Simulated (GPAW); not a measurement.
# InAs (F-43m) in GPAW: further runs, part 2 of 2

GPAW 26.7.0. The steps go on from the part before.

### Step 3. Equation of state, BLYP+D3(BJ)

File run.py:

```python
from ase.calculators.mixing import SumCalculator
from ase.eos import EquationOfState
from ase.io import Trajectory, read
from ase.units import GPa
from dftd3.ase import DFTD3
from gpaw import GPAW, PW, setup_paths

setup_paths.insert(0, '.')

atoms = read('InAs.xyz')

traj = Trajectory('eos.traj', 'w')
volumes, energies = [], []
for x in [0.94, 0.96, 0.98, 1.0, 1.02, 1.04, 1.06]:
    a = atoms.copy()
    a.set_cell(atoms.cell * x**(1 / 3), scale_atoms=True)
    calc = GPAW(mode=PW(600),
                xc='BLYP',
                kpts={'size': (6, 6, 6), 'gamma': True},
                occupations={'name': 'fermi-dirac', 'width': 0.05},
                nbands=18,
                convergence={'density': 1e-05, 'energy': 1e-05},
                eigensolver='davidson',
                maxiter=150,
                txt=f'eos-{x:.2f}.txt')
    a.calc = SumCalculator([calc, DFTD3(method='blyp', damping='d3bj')])
    energies.append(a.get_potential_energy())
    volumes.append(a.get_volume())
    p = -a.get_stress()[:3].mean() / GPa
    calc.write(f'eos-{x:.2f}.gpw')
    traj.write(a)
    print(f'{x:.2f} {volumes[-1]:10.4f} A^3 {energies[-1]:14.6f} eV {p:9.3f} GPa', flush=True)

v0, e0, B = EquationOfState(volumes, energies, eos='birchmurnaghan').fit()
print(f'V0 = {v0:.4f} A^3, E0 = {e0:.6f} eV, B0 = {B / GPa:.2f} GPa')
```

File InAs.xyz:

```xyz
2
Lattice="0.0000000000 3.0180000000 3.0180000000 3.0180000000 0.0000000000 3.0180000000 3.0180000000 3.0180000000 0.0000000000" Properties=species:S:1:pos:R:3 pbc="T T T"
In     0.0000000000      0.0000000000      0.0000000000
As     4.5270000000      4.5270000000      4.5270000000
```

Potentials or basis: PAW data sets generated in the run's folder for this functional, pw.

Started as:

```console
gpaw-setup -f BLYP As In
OMP_NUM_THREADS=1 python run.py
```

What it wrote:

```text
__  _  _
 | _ |_)|_||  |
 |__||  | ||/\| - 26.7.0

Input parameters:
  mode=PW(ecut=600.0),
  convergence={'density': 1e-05, 'energy': 1e-05},
  eigensolver=Davidson(niter=2),
  kpts=MonkhorstPack(size=(6, 6, 6), gamma=True),
  maxiter=150,
  nbands=18,
  occupations=Occupations(name='fermi-dirac', width=0.05),
  xc=XC(name='BLYP')

Diagonalizing LCAO Hamiltonian
Converting LCAO to pw mode

                     As

       In

Atoms  # Å, Bohr magnetons
|   | symbol |        x |        y |        z |    initial magnetic moments |
|---|--------|----------|----------|----------|-----------------------------|
| 0 |     In | 0.000000 | 0.000000 | 0.000000 | ( 0.0000,  0.0000,  0.0000) |
| 1 |     As | 4.434586 | 4.434586 | 4.434586 | ( 0.0000,  0.0000,  0.0000) |

Unit cell  # Å
| periodic |        x |        y |        z |  lengths |    angles |
|----------|----------|----------|----------|----------|-----------|
|      yes | 0.000000 | 2.956391 | 2.956391 | 4.180968 | 60.000000 |
|      yes | 2.956391 | 0.000000 | 2.956391 | 4.180968 | 60.000000 |
|      yes | 2.956391 | 2.956391 | 0.000000 | 4.180968 | 60.000000 |

Number of symmetries: 24
Symmetry operations  # r_c * U_cc + t_c -> r_c
|    | kind |            matrix            |
|----|------|------------------------------|
|  0 |  E   |  1, 0, 0,  0, 1, 0,  0, 0, 1 |
|  1 |  σ   |  1, 0, 0,  0, 0, 1,  0, 1, 0 |
|  2 |  σ   |  1, 0,-1,  0, 1,-1,  0, 0,-1 |
|  3 |  C3  |  1, 0,-1,  0, 0,-1,  0, 1,-1 |
|  4 |  C3  |  1,-1, 0,  0,-1, 1,  0,-1, 0 |
|  5 |  σ   |  1,-1, 0,  0,-1, 0,  0,-1, 1 |
|  6 |  σ   |  0, 1, 0,  1, 0, 0,  0, 0, 1 |
|  7 |  C3  |  0, 1, 0,  0, 0, 1,  1, 0, 0 |
|  8 |  C2  |  0, 1,-1,  1, 0,-1,  0, 0,-1 |
|  9 |  S4  |  0, 1,-1,  0, 0,-1,  1, 0,-1 |
| 10 |  C3  |  0, 0, 1,  1, 0, 0,  0, 1, 0 |
| 11 |  σ   |  0, 0, 1,  0, 1, 0,  1, 0, 0 |
| 12 |  S4  |  0, 0,-1,  1, 0,-1,  0, 1,-1 |
| 13 |  C3  |  0, 0,-1,  0, 1,-1,  1, 0,-1 |
| 14 |  S4  |  0,-1, 1,  1,-1, 0,  0,-1, 0 |
| 15 |  C2  |  0,-1, 1,  0,-1, 0,  1,-1, 0 |
| 16 |  C3  |  0,-1, 0,  1,-1, 0,  0,-1, 1 |
| 17 |  S4  |  0,-1, 0,  0,-1, 1,  1,-1, 0 |
| 18 |  S4  | -1, 1, 0, -1, 0, 1, -1, 0, 0 |
| 19 |  C3  | -1, 1, 0, -1, 0, 0, -1, 0, 1 |
| 20 |  C3  | -1, 0, 1, -1, 1, 0, -1, 0, 0 |
| 21 |  S4  | -1, 0, 1, -1, 0, 0, -1, 1, 0 |
| 22 |  σ   | -1, 0, 0, -1, 1, 0, -1, 0, 1 |
| 23 |  C2  | -1, 0, 0, -1, 0, 1, -1, 1, 0 |

BZ-sampling:
  Number of BZ points: 216
  Number of IBZ points: 16

  Monkhorst-Pack size: [6, 6, 6]
  Monkhorst-Pack shift: [0.08333333333333333, 0.08333333333333333, 0.08333333333333333]

K-points  # in reciprocal-cell coordinates
|     |                                coordinates |     weight |
|-----|--------------------------------------------|------------|
|   0 | (  0.00000000,   0.00000000,   0.00000000) | 0.00462963 |
|   1 | (  0.16666667,   0.16666667,   0.00000000) | 0.02777778 |
|   2 | (  0.16666667,   0.16666667,   0.16666667) | 0.03703704 |
|   3 | (  0.33333333,   0.16666667,   0.16666667) | 0.05555556 |
|   4 | (  0.33333333,   0.33333333,  -0.33333333) | 0.05555556 |
|   5 | (  0.33333333,   0.33333333,   0.00000000) | 0.02777778 |
|   6 | (  0.33333333,   0.33333333,   0.16666667) | 0.11111111 |
|   7 | (  0.33333333,   0.33333333,   0.33333333) | 0.03703704 |
|   8 | (  0.50000000,   0.33333333,  -0.33333333) | 0.11111111 |
|   9 | (  0.50000000,   0.33333333,  -0.16666667) | 0.05555556 |
| ... |                                            |            |
|  15 | (  0.50000000,   0.50000000,   0.50000000) | 0.01851852 |

Plane wave coefficients: 1759
Cutoff: 600.0 eV

Spin-components: 1 (collinear spins)
Bands:           18
Projectors:      11
Spin-degeneracy: 2
Datatype:        complex128

Parallelization:
  kpt:    1
  domain: 1
  band:   1

Density:
  Valence electrons: 18.0
  Components: 1
  Grid points: [24 24 24]
  Charge: 0.0  # |e|

Potential:
  Grid points: [24 24 24]

species:
  In:
    name:    Indium
    Z:       49.0
    valence: 13
    core:    36
    charge:  0.0  # [|e|]
    compensation charges:
      type: gauss
      rc: 0.36  # [Å]
      lmax: 2
    cutoffs:
      filter: 2.09  # [Å]
      core: 2.48  # [Å]
    projectors
    | kind |    occ | energy [eV] | rcut [Å] |
    |------|--------|-------------|----------|
    |   5s |  2.000 |      -8.153 |    1.185 |
    |   5p |  1.000 |      -2.464 |    1.244 |
    |   4d | 10.000 |     -18.419 |    1.148 |
    |    s |        |      19.059 |    1.185 |
    |    p |        |      24.748 |    1.244 |
    |    d |        |       8.793 |    1.148 |

    Using partial waves for In as LCAO basis

  As:
    name:    Arsenic
    Z:       33.0
    valence: 5
    core:    28
    charge:  0.0  # [|e|]
    compensation charges:
      type: gauss
      rc: 0.33  # [Å]
      lmax: 2
    cutoffs:
      filter: 1.87  # [Å]
      core: 2.96  # [Å]
    projectors
    | kind |    occ | energy [eV] | rcut [Å] |
    |------|--------|-------------|----------|
    |   4s |  2.000 |     -14.406 |    1.058 |
    |   4p |  3.000 |      -5.067 |    1.058 |
    |    s |        |      12.806 |    1.058 |
    |    p |        |      22.145 |    1.058 |
    |    d |        |       0.000 |    1.058 |

    Using partial waves for As as LCAO basis

Reference energy: -221506.370289  # eV

eigensolver:
  Davidson
  Converge bands: occupied
  niter=2

density mixing:
  MSR1-Mixer
  Pratt-step length: 0.05
  Maximum mixing coefficient: 0.75
  Old densities: 10
  SVD Regularization: 0.005
  Good broyden scale: 1.0
  Trust region scale: 1.0
  Backstep threshold: 4.0
  History deletion threshold: 6.0
  Fourier metric: weight=20.0, sigma=0.015

occupation numbers:
  Fermi-Dirac:
    width: 0.0500  # eV

poisson solver:
  ecut: 4800.0  # eV

xc functional:
  name: BLYP with 2 nearest neighbor stencil

convergence criteria:
- Maximum integral of absolute [dens]ity change: 1e-05 electrons / valence electron
- Maximum [total energy] change in last 3 cyles: 1e-05 eV / valence electron
- Maximum integral of absolute [eigenst]ate change: 4e-08 eV^2 / valence electron
maximum number of iterations: 150

SCF iterations
|iter     | |      energy | eigst |  dens |
|---------|-|-------------|-------|-------|
|iter:   1| |   -6.638478 | -0.25 |       |
|iter:   2| |   -6.580308 | -2.09 | -1.13 |
|iter:   3| |   -6.342782 | -1.84 | -1.17 |
|iter:   4| |   -6.341413 | -3.26 | -1.79 |
|iter:   5| |   -6.341604 | -3.89 | -2.23 |
|iter:   6| |   -6.341669 | -4.61 | -2.96 |
|iter:   7| |   -6.341676c| -5.47 | -3.58 |
|iter:   8| |   -6.341676c| -6.44 | -4.50 |
|iter:   9| |   -6.341677c| -7.01 | -4.95 |
|iter:  10| |   -6.341677c| -7.98c| -5.47c|

Converged in 10 steps
Energy contributions relative to reference atoms: (reference = -221506.370289)

Energy contributions:
  Kinetic:          39.321759
  Coulomb:         -35.143052
  Zero:              0.111978
  External:          0.000000
  Xc:              -10.631836
  Entropy:          -0.001050
  Spinorbit:         0.000000
  ----------------------------
  Free energy:      -6.342202
  Extrapolated:     -6.341677

dipole moment: (-16.782875, -16.782875, -16.782875)  # |e|*Ang

Fermi level: 6.069
Eigenvalues  # (at kpt = [0.000, 0.000, 0.000])
| band index |      eig [eV] | occ [0-2] |
|------------|---------------|-----------|
|          0 |        -8.505 |     2.000 |
|        ... |               |           |
|          2 |        -8.505 |     2.000 |
|          3 |        -8.344 |     2.000 |
|          4 |        -8.344 |     2.000 |
|          5 |        -6.353 |     2.000 |
|          6 |         6.008 |     1.548 |
|          7 |         6.008 |     1.548 |
[... 8 lines left out ...]
|         16 |        16.778 |     0.000 |
|         17 |        16.779 |     0.000 |

No gap
No difference between direct/indirect transitions

Stress tensor  # eV/Ang^3
|         x |         y |         z |
|-----------|-----------|-----------|
| -0.077037 |  0.000000 | -0.000000 |
|  0.000000 | -0.077037 | -0.000000 |
| -0.000000 | -0.000000 | -0.077037 |

# Writing to eos-0.94.gpw (mode='')
```

What came out:

* Equilibrium volume: 28.58 Å³/atom
* Bulk modulus: 54 GPa
* Pressure derivative of the bulk modulus: 4.3 (rough: it moves with the points fitted)

Energy against volume, from the lowest point:
```
volume (Å³/atom)  energy (meV/atom)
          25.840              52.62
          26.389              32.41
          26.939              17.57
          27.489               7.42
          28.039               1.77
          28.588               0.00
          29.138               1.69
```

### Step 4. Equation of state, optPBE-vdW

File run.py:

```python
from ase import Atoms
from ase.eos import EquationOfState
from ase.io import Trajectory
from ase.units import GPa
from gpaw import GPAW, PW

atoms = Atoms(['In', 'As'],
              cell=[[0.0, 3.018, 3.018],
                    [3.018, 0.0, 3.018],
                    [3.018, 3.018, 0.0]],
              scaled_positions=[[0.0, 0.0, 0.0],
                                [0.75, 0.75, 0.75]],
              pbc=True)

traj = Trajectory('eos.traj', 'w')
volumes, energies = [], []
for x in [0.94, 0.96, 0.98, 1.0, 1.02, 1.04, 1.06]:
    a = atoms.copy()
    a.set_cell(atoms.cell * x**(1 / 3), scale_atoms=True)
    calc = GPAW(mode=PW(600),
                xc={'name': 'optPBE-vdW', 'backend': 'libvdwxc'},
                kpts={'size': (6, 6, 6), 'gamma': True},
                occupations={'name': 'fermi-dirac', 'width': 0.05},
                nbands=18,
                convergence={'density': 1e-05, 'energy': 1e-05},
                maxiter=150,
                txt=f'eos-{x:.2f}.txt')
    a.calc = calc
    energies.append(a.get_potential_energy(force_consistent=True))
    volumes.append(a.get_volume())
    calc.write(f'eos-{x:.2f}.gpw')
    traj.write(a)
    print(f'{x:.2f} {volumes[-1]:10.4f} A^3 {energies[-1]:14.6f} eV', flush=True)

v0, e0, B = EquationOfState(volumes, energies, eos='birchmurnaghan').fit()
print(f'V0 = {v0:.4f} A^3, E0 = {e0:.6f} eV, B0 = {B / GPa:.2f} GPa')
```

Potentials or basis: GPAW PAW data sets (gpaw-data 1.2.1), pw.

Started as:

```console
OMP_NUM_THREADS=1 python run.py
```

Hardware: 1 thread of AMD EPYC 9R45 (Zen 5), shared host.

The run converged. Its results:

| Item | Value |
| --- | --- |
| Equilibrium volume | 30.18 Å³/atom (rough: see the caveat) |
| Bulk modulus | 48 GPa (rough) |

Energy against volume, from the lowest point:
| volume (Å³/atom) | energy (meV/atom) |
| --- | --- |
| 25.840 | 116.95 |
| 26.389 | 84.39 |
| 26.939 | 57.77 |
| 27.489 | 36.41 |
| 28.039 | 20.06 |
| 28.588 | 8.15 |
| 29.138 | 0.00 |

Caveat: the minimum lies near or beyond the end of the volumes run; the PAW data sets were made with another functional, which shifts forces and pressure a little.

### Step 5. Band structure, PBEint, spin-orbit coupling, no magnetisation

File run.py:

```python
import numpy as np
from ase.dft.bandgap import bandgap
from ase.io import read, write
from ase.units import GPa
from gpaw import GPAW, PW, setup_paths
from gpaw.spinorbit import soc_eigenstates

setup_paths.insert(0, '.')

atoms = read('POSCAR')

calc = GPAW(mode=PW(600),
            xc='GGA_X_PBEINT+GGA_C_PBEINT',
            kpts={'size': (6, 6, 6), 'gamma': True},
            occupations={'name': 'fermi-dirac', 'width': 0.05},
            nbands=18,
            convergence={'density': 1e-05, 'energy': 1e-05},
            maxiter=150,
            txt='gpaw.txt')
atoms.calc = calc
energy = atoms.get_potential_energy()
forces = atoms.get_forces()
stress = atoms.get_stress()
calc.write('gs.gpw')
write('result.traj', atoms)
print(f'Energy: {energy:.6f} eV')
print('Forces (eV/A):')
print(forces.round(4))
print('Stress (GPa):', (stress / GPa).round(3))
print('Fermi level:', round(calc.get_fermi_level(), 4), 'eV')
print(f'Gap: {bandgap(calc)[0]:.4f} eV, direct: {bandgap(calc, direct=True)[0]:.4f} eV')

path = atoms.cell.bandpath('GXWKGLUWLK,UX', npoints=100, eps=1e-4)
bs_calc = calc.fixed_density(kpts=path, symmetry='off', nbands=30,
                             convergence={'bands': 'CBM+6.0', 'eigenstates': 1e-6}, txt='bands.txt')
bs = bs_calc.band_structure()
bs.write('bs.json')
print(f'Gap on the path: {bandgap(bs_calc)[0]:.4f} eV')

soc = soc_eigenstates(bs_calc, theta=0, phi=0)
np.savetxt('soc_bands.dat', soc.eigenvalues(), fmt='%.4f')
mesh = soc_eigenstates('gs.gpw', theta=0, phi=0)
np.savetxt('soc_mesh.dat', mesh.eigenvalues(), fmt='%.4f')
print('Fermi level with spin-orbit coupling:', round(mesh.fermi_level, 4), 'eV')
```

File POSCAR:

```
InAs
1.0
    0.0000000000      3.0180000000      3.0180000000
    3.0180000000      0.0000000000      3.0180000000
    3.0180000000      3.0180000000      0.0000000000
In As
1 1
Direct
    0.0000000000      0.0000000000      0.0000000000
    0.7500000000      0.7500000000      0.7500000000
```

Potentials or basis: PAW data sets generated in the run's folder for this functional, pw.

Started as:

```console
gpaw-setup -f GGA_X_PBEINT+GGA_C_PBEINT As In
OMP_NUM_THREADS=1 python run.py
```

Results (log left out):

| Property | Result |
| --- | --- |
| Free energy | -8.3594 eV |
| Pressure | 2.2 GPa |
| Band gap along the path | none (metal or under the smearing width) |

Levels at the corners of the path, in eV from the Fermi level:
| point | band 15 | band 16 | band 17 | band 18 | band 19 | band 20 | band 21 | band 22 |
| --- | --- | --- | --- | --- | --- | --- | --- | --- |
| Γ | -0.29 | -0.29 | 0.00 | 0.00 | 0.00 | 0.00 | 3.39 | 3.39 |
| X | -2.50 | -2.50 | -2.50 | -2.50 | 1.35 | 1.35 | 1.91 | 1.91 |
| W | -3.19 | -3.13 | -3.08 | -2.99 | 3.99 | 4.12 | 4.17 | 4.19 |
| K | -3.47 | -3.46 | -2.12 | -2.11 | 1.93 | 1.94 | 4.11 | 4.16 |
| Γ | -0.29 | -0.29 | 0.00 | 0.00 | 0.00 | 0.00 | 3.39 | 3.39 |
| L | -1.27 | -1.27 | -1.00 | -1.00 | 0.82 | 0.82 | 4.41 | 4.41 |
| U | -3.47 | -3.46 | -2.12 | -2.11 | 1.93 | 1.94 | 4.11 | 4.16 |
| W | -3.19 | -3.13 | -3.08 | -2.99 | 3.99 | 4.12 | 4.17 | 4.19 |
| L | -1.27 | -1.27 | -1.00 | -1.00 | 0.82 | 0.82 | 4.41 | 4.41 |
| K | -3.47 | -3.46 | -2.12 | -2.11 | 1.93 | 1.94 | 4.11 | 4.16 |
| U | -3.47 | -3.46 | -2.12 | -2.11 | 1.93 | 1.94 | 4.11 | 4.16 |
| X | -2.50 | -2.50 | -2.50 | -2.50 | 1.35 | 1.35 | 1.91 | 1.91 |

Caveat: spin-orbit coupling was added after a scalar SCF, so levels and gaps hold it while energy, forces, pressure and moments don't; this program's spin-orbit splittings come out too wide for heavy elements; this crystal is a semiconductor, whose small gap the functional closes, so the metal is an error of the method.

### Step 6. How close it comes

Step 2. Against the measured gap of InAs, 0.418 eV (direct; 4.2 K; a printed reference work, data compilation), the calculated 0.00 eV is off by -0.42 eV. The value is that of BEEF-vdW, without temperature or zero-point motion.

Step 5. Measured gap of InAs: 0.418 eV (direct; 4.2 K; a printed reference work, data compilation). This calculation gives 0.00 eV (-0.42 eV). The value is that of PBEint, without temperature or zero-point motion.
